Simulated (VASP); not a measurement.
# MgH2O2 (P-3m1) in VASP: further runs, part 2 of 2

VASP 6.6.1.

## Step 3: Relaxation of cell and atoms, PBE+D3(BJ)

This run uses another cell than the first one, of 7.90 Å³/atom, 0.991 times its volume.

INCAR

```
SYSTEM = MgH2O2
PREC     = Accurate       ! precision mode
ENCUT    = 600            ! plane-wave cutoff, eV
EDIFF    = 1E-6           ! SCF threshold, eV
ISMEAR   = 0              ! smearing method
SIGMA    = 0.02           ! smearing width, eV
LREAL    = .FALSE.        ! projectors in reciprocal space
LASPH    = .TRUE.         ! aspherical terms in the spheres
NELM     = 60             ! most SCF steps
ALGO     = Fast           ! electronic algorithm
ISIF     = 3              ! what is computed and relaxed
LWAVE    = .FALSE.        ! write WAVECAR
LCHARG   = .FALSE.        ! write CHGCAR
GGA      = PE             ! functional
IVDW     = 12             ! dispersion correction
IBRION   = 2              ! ionic algorithm
NSW      = 100            ! ionic steps
EDIFFG   = -0.01          ! ionic threshold
```

KPOINTS

```
regular mesh
0
G
  9 9 6
  0 0 0
```

POSCAR

```
MgH2O2
1.0
    3.1424465200      0.0000000000      0.0000000000
   -1.5712232600      2.7214384100      0.0000000000
    0.0000000000      0.0000000000      4.6168165200
Mg H O
1 2 2
Direct
    0.0000000000      0.0000000000      0.0000000000
    0.6666666900      0.3333333400      0.5656979100
    0.3333333400      0.6666666900      0.4343020600
    0.6666666900      0.3333333400      0.7744063700
    0.3333333400      0.6666666900      0.2255936300
```

Potentials or basis: VASP PAW PBE potentials, release 64 (Mg, H, O).

The run is started by

```
cat potpaw_PBE.64/Mg/POTCAR potpaw_PBE.64/H/POTCAR potpaw_PBE.64/O/POTCAR > POTCAR
mpirun -np 1 vasp_std > vasp.out
```

OUTCAR:

```text
SYSTEM = MgH2O2
   PREC = Accurate
   ENCUT = 600
   EDIFF = 1E-6
   ISMEAR = 0
   LREAL = .FALSE.
   LASPH = .TRUE.
   NELM = 60
   ISIF = 3
   GGA = PE
   IVDW = 12
   IBRION = 2
   NSW = 100
   EDIFFG = -0.01
 IVDW          = 12

 ion  position               nearest neighbor table
   1  0.000  0.000  0.000-   4 2.09   4 2.09   5 2.09   5 2.09   5 2.09   4 2.09
   2  0.667  0.333  0.566-   4 0.96
   3  0.333  0.667  0.434-   5 0.96
   4  0.667  0.333  0.774-   2 0.96   1 2.09   1 2.09   1 2.09
   5  0.333  0.667  0.226-   3 0.96   1 2.09   1 2.09   1 2.09

  LATTYP: Found a hexagonal cell.
 ALAT       =     3.1424465200
 C/A-ratio  =     1.4691790268

  Lattice vectors:

 A1 = (   3.1424465200,   0.0000000000,   0.0000000000)
 A2 = (  -1.5712232600,   2.7214384100,   0.0000000000)
 A3 = (   0.0000000000,   0.0000000000,   4.6168165200)

Analysis of symmetry for initial positions (statically):
=====================================================================
 Subroutine PRICEL returns:
 Original cell was already a primitive cell.

 Routine SETGRP: Setting up the symmetry group for a
 hexagonal supercell.

 Subroutine GETGRP returns: Found 12 space group operations
 (whereof 12 operations were pure point group operations)
 out of a pool of 24 trial point group operations.

The static configuration has the point symmetry D_3d.

Analysis of symmetry for dynamics (positions and initial velocities):
=====================================================================
 Subroutine PRICEL returns:
 Original cell was already a primitive cell.

 Routine SETGRP: Setting up the symmetry group for a
 hexagonal supercell.

 Subroutine GETGRP returns: Found 12 space group operations
 (whereof 12 operations were pure point group operations)
 out of a pool of 24 trial point group operations.

The dynamic configuration has the point symmetry D_3d.

 Subroutine INISYM returns: Found 12 space group operations
 (whereof 12 operations are pure point group operations),
 and found     1 'primitive' translations

[... 132 lines left out ...]
 non-spin polarized calculation
 RMM-DIIS sequential band-by-band and
 Gauss-broadening in eV      SIGMA  =   0.02
  energy-cutoff  :      600.00
  volume of cell :       39.48
 maximum number of plane-waves:      1350
 NGX is ok and might be reduce to    28
   NGX = 13   NGY = 13   NGZ = 19

--------------------------------------- Ionic step        1  -------------------------------------------

 number of electron      16.0000001 magnetization

 Free energy of the ion-electron system (eV)
  ---------------------------------------------------
  ext. energy  EPLUGINS =         0.00000000
  ---------------------------------------------------
  free energy    TOTEN  =       -26.87661025 eV

  energy without entropy =      -26.87661025  energy(sigma->0) =      -26.87661025

------------------------ aborting loop because EDIFF is reached ----------------------------------------

 Edisp (eV)   -0.64556

 E8    (eV) :    -0.2086
[... 114 lines left out ...]
  FREE ENERGIE OF THE ION-ELECTRON SYSTEM (eV)
  ---------------------------------------------------
  free  energy   TOTEN  =       -27.5246198108 eV

  energy  without entropy=      -27.5246198108  energy(sigma->0) =      -27.52461981

[... ionic steps 4 to 20 ...]

--------------------------------------- Ionic step       21  -------------------------------------------

 number of electron      16.0000002 magnetization

------------------------ aborting loop because EDIFF is reached ----------------------------------------
[... 81 lines left out ...]
--------------------------------------- Ionic step       23  -------------------------------------------

 number of electron      16.0000002 magnetization

 Free energy of the ion-electron system (eV)
  ---------------------------------------------------
  ext. energy  EPLUGINS =         0.00000000
  ---------------------------------------------------
  free energy    TOTEN  =       -26.87664559 eV

  energy without entropy =      -26.87664559  energy(sigma->0) =      -26.87664559

 E-fermi :   0.6840     XC(G=0):  -9.8344

 val. band max:        0.5246248582   @ k =   0.0000   0.0000   0.0000
 cond. band min:       5.0685695972   @ k =   0.0000   0.0000   0.0000
 fundamental gap:      4.5439447390
 Fermi energy:         0.6839599189

 k-point     1 :       0.0000    0.0000    0.0000
  band No.  band energies     occupation
      1     -17.8238      2.00000
      2     -16.4311      2.00000
      3      -6.3776      2.00000
      4      -2.6487      2.00000
      5      -0.2126      2.00000
      6      -0.2126      2.00000
      7       0.5246      2.00000
      8       0.5246      2.00000
      9       5.0686      0.00000
     10       8.8023      0.00000
     11      13.5223      0.00000
     12      15.4960      0.00000
[... 331 lines left out ...]
 k-point    24 :      -0.1111    0.3333    0.1667
  band No.  band energies     occupation
      1     -17.3126      2.00000
      2     -16.5136      2.00000
      3      -5.5544      2.00000
      4      -3.5180      2.00000
      5      -1.5018      2.00000
      6      -1.1670      2.00000
      7      -0.4866      2.00000
      8       0.2089      2.00000
      9       7.7144      0.00000
     10      10.7179      0.00000
     11      11.9453      0.00000
     12      12.8487      0.00000

 [... further k-points ...]

------------------------ aborting loop because EDIFF is reached ----------------------------------------

 Edisp (eV)   -0.64912

 E8    (eV) :    -0.2099
[... 28 lines left out ...]
  FREE ENERGIE OF THE ION-ELECTRON SYSTEM (eV)
  ---------------------------------------------------
  free  energy   TOTEN  =       -27.5257657282 eV

  energy  without entropy=      -27.5257657282  energy(sigma->0) =      -27.52576573

 reached required accuracy - stopping structural energy minimisation
```

CONTCAR:

```text
MgH2O2
   1.00000000000000
     3.1467802492736174    0.0000000000000000   -0.0000000000000000
    -1.5733901246368087    2.7251915292098059    0.0000000000000000
    -0.0000000000000000    0.0000000000000000    4.5830267250590513
  Mg              H               O
     1     2     2
Direct
     0.0000000000000000    0.0000000000000000    0.0000000000000000
     0.6666666899999996    0.3333333400000029    0.5609865430023130
     0.3333333400000029    0.6666666899999996    0.4390134269976845
     0.6666666899999996    0.3333333400000029    0.7729136949447284
     0.3333333400000029    0.6666666899999996    0.2270863050552716

  0.00000000E+00  0.00000000E+00  0.00000000E+00
  0.00000000E+00  0.00000000E+00  0.00000000E+00
  0.00000000E+00  0.00000000E+00  0.00000000E+00
  0.00000000E+00  0.00000000E+00  0.00000000E+00
  0.00000000E+00  0.00000000E+00  0.00000000E+00
```

Run time: 9.4 min. Hardware: 1 thread of AMD EPYC 7R43 (Zen 3), shared host; peak memory 0.18 GiB.

Results:

* Free energy: -27.5258 eV
* Relaxed volume: 7.86 Å³/atom
* Relaxed cell: a = 3.147 Å, b = 3.147 Å, c = 4.583 Å, α = 90.00°, β = 90.00°, γ = 120.00°
* Space group after relaxing (to 0.05 Å): P-3m1 (No. 164)
* Energy gained by relaxing: 0.7 meV/atom
* Ionic steps: 23
* Pressure after relaxing: 0.0 GPa
* Largest force after relaxing: 0.006 eV/Å
* Band gap on the k mesh: 4.54 eV, direct
* Dispersion energy per atom: -0.130 eV

Forces on the atoms (eV/Å):
```
Mg   0.000  0.000  0.000
H    0.000  0.000 -0.001
H    0.000  0.000  0.001
O    0.000  0.000 -0.006
O    0.000  0.000  0.006
```

Stress tensor (GPa, compression positive):
```
 0.06  0.00  0.00
 0.00  0.06  0.00
 0.00  0.00 -0.06
```

Step by step:
| step | energy change (eV) | largest force (eV/Å) | pressure (GPa) | volume (Å³) |
| --- | --- | --- | --- | --- |
| 1 | 0.0000 | 0.3701 | 1.08 | 39.48 |
| 2 | 0.0474 | 1.5352 | -3.34 | 39.79 |
| 3 | -0.0024 | 0.0382 | 0.18 | 39.54 |
| 4 | -0.0024 | 0.0295 | 0.19 | 39.53 |
| 5 | -0.0026 | 0.0237 | 0.06 | 39.58 |
| 6 | -0.0028 | 0.0176 | -0.24 | 39.67 |
| 7 | -0.0029 | 0.0169 | -0.34 | 39.64 |
| 8 | -0.0031 | 0.0527 | -0.36 | 39.60 |
| 9 | -0.0031 | 0.1237 | -0.40 | 39.52 |
| 10 | -0.0031 | 0.0848 | -0.35 | 39.56 |
| 11 | -0.0032 | 0.0769 | -0.34 | 39.55 |
| 12 | -0.0033 | 0.0503 | -0.24 | 39.52 |
| 13 | -0.0033 | 0.0444 | -0.04 | 39.45 |
| 14 | -0.0033 | 0.0224 | -0.09 | 39.48 |
| 15 | -0.0033 | 0.0201 | -0.12 | 39.48 |
| 16 | -0.0033 | 0.0202 | -0.11 | 39.48 |
| 17 | -0.0033 | 0.0185 | -0.08 | 39.46 |
| 18 | -0.0034 | 0.0195 | -0.09 | 39.43 |
| 19 | -0.0035 | 0.0204 | -0.02 | 39.37 |
| 20 | -0.0036 | 0.0232 | 0.16 | 39.25 |
| 21 | -0.0036 | 0.0206 | 0.12 | 39.30 |
| 22 | -0.0035 | 0.0511 | -0.10 | 39.30 |
| 23 | -0.0036 | 0.0058 | 0.02 | 39.30 |

Final structure:
```xyz
5
Lattice="3.1468 0.0000 0.0000 -1.5734 2.7252 0.0000 0.0000 0.0000 4.5830" Properties=species:S:1:pos:R:3 pbc="T T T"
Mg    0.0000    0.0000    0.0000
H     1.5734    0.9084    2.5710
H     0.0000    1.8168    2.0120
O     1.5734    0.9084    3.5423
O     0.0000    1.8168    1.0407
```

Caveat: an odd mesh through Γ misses points on the zone boundary, where band edges often lie. As with any semilocal functional, this PBE gap is likely too small.

## Step 4: Single point, PBE+D3(BJ)

This run uses another cell than the first one, of 7.90 Å³/atom, 0.991 times its volume.

INCAR

```
ALGO = Fast ; EDIFF = 1E-7
ENCUT = 520 ; GGA = PE
ISIF = 2 ; ISMEAR = 0
IVDW = 12 ; LASPH = T
LCHARG = F ; LREAL = F
LWAVE = F ; NBANDS = 16
NELM = 100 ; PREC = Accurate
SIGMA = 0.1
```

KPOINTS

```
k-points
0
Gamma
  6 6 4
```

POSCAR is that of step 3.

The run is started by

```
cat potpaw_PBE.64/Mg/POTCAR potpaw_PBE.64/H/POTCAR potpaw_PBE.64/O/POTCAR > POTCAR
mpirun -np 1 vasp_std > vasp.out
```

It took 23 s on 1 thread of AMD EPYC 7R43 (Zen 3), shared host; peak memory 0.14 GiB.

It converged, with:

| Property | Result |
| --- | --- |
| Free energy | -27.5122 eV |
| Pressure | 1.2 GPa |
| Largest force | 0.374 eV/Å |
| Band gap on the k mesh | 4.54 eV, direct |
| Dispersion energy per atom | -0.129 eV |

Forces on the atoms (eV/Å):
```
Mg   0.000  0.000  0.000
H    0.000  0.000 -0.374
H    0.000  0.000  0.374
O    0.000  0.000  0.341
O    0.000  0.000 -0.341
```

Stress tensor (GPa, compression positive):
```
0.38 0.00 0.00
0.00 0.38 0.00
0.00 0.00 2.80
```

Levels at points of the mesh, in eV from the valence-band top:
```csv
k point,band 4,band 5,band 6,band 7,band 8,band 9,band 10,band 11,band 12,band 13
"(0.00, 0.00, 0.00)",-3.23,-0.72,-0.72,0.00,0.00,4.54,8.36,12.91,14.99,17.05
"(0.50, 0.00, 0.00)",-4.40,-3.23,-2.13,-1.33,-0.25,8.54,9.76,9.95,13.16,14.24
"(0.00, 0.00, 0.50)",-4.87,-0.55,-0.55,-0.18,-0.18,6.30,8.54,12.12,12.63,16.79
"(0.50, 0.00, 0.50)",-5.41,-2.08,-1.85,-0.97,-0.67,8.86,8.92,11.82,12.60,13.27
```

## Step 5: The runs side by side

```tsv
task	cell	k mesh	cutoff (eV)	smearing	gap on the mesh (eV)	pressure (GPa)	largest force (eV/Å)
single point	P-3m1, 7.97 Å³/atom	9 × 9 × 6	520	gaussian 0.02 eV	4.48	-0.4	0.13
relaxation of cell and atoms	relaxed	9 × 9 × 6	600	gaussian 0.02 eV	4.54	0.0	0.01
single point	P-3m1, 7.9 Å³/atom	6 × 6 × 4	520	gaussian 0.1 eV	4.54	1.2	0.37
```

Alike in all rows: level PBE+D3(BJ); potentials or basis VASP PAW PBE potentials, release 64 (Mg, H, O); no spin polarisation.

Caveats: an odd mesh through Γ misses points on the zone boundary, where band edges often lie (some runs).

Total energies depend on the potentials used, so only differences within one code and one set of settings carry meaning.

## Step 6: How close it comes

Step 2. The gap isn't set beside the measured one, since this odd mesh misses points on the zone boundary.

Step 4. A measured gap of MgH2O2 is 4.6 eV (optical; “Unusual dimensionality effects and surface charge density in 2D Mg(OH)2”, 2016, pmc:4742812); the calculated 4.54 eV misses it by -0.06 eV. The value is that of PBE+D3(BJ), without temperature or zero-point motion. Semilocal functionals fall short of measured gaps as a rule. The cell is a database's relaxed one, not the measured one, which moves gaps too.
